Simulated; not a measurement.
HgTe: the effect of functional

Crystal: HgTe.

```
CELL_PARAMETERS angstrom
-3.02516 3.02516 1.54894
3.02516 -3.02516 1.54894
3.02516 3.02516 -1.54894
ATOMIC_POSITIONS crystal
Hg 0.75000 0.25000 0.50000
Te 0.00000 0.00000 0.00000
```

Measurements of this composition are mostly on another form, of space group No. 216.

The cell isn't the ideal one: volume scaled by 0.98.

Alike in all runs:

| Item | Value |
| --- | --- |
| Program | unnamed code |
| Task | single point |
| Potentials or basis | all-electron LAPW, scalar-relativistic |
| Basis error allowed | 0.001 eV/atom |
| k mesh | 10 × 10 × 10 |
| Occupations | fermi-dirac, width 0.05 eV |
| Spin | no spin polarisation |

```csv
functional,cutoff,pressure (GPa)
LDA,211 eV (chosen from the basis error),-4.2
PBEsol,211 eV (chosen from the basis error),?
r2SCAN,210 eV (chosen from the basis error),-0.2
```

Task: What does the run with functional PBEsol give?

Result: Pressure -2.6 GPa.

Wall time of the runs with 2 atoms in the input: LDA single point, 57 s; PBEsol single point, 61 s; r2SCAN single point, 69 s. They ran on one thread of Arm Neoverse V2. The times give a sense of scale, and aren't a controlled comparison. The hosts were shared with other jobs. The program was a development build.
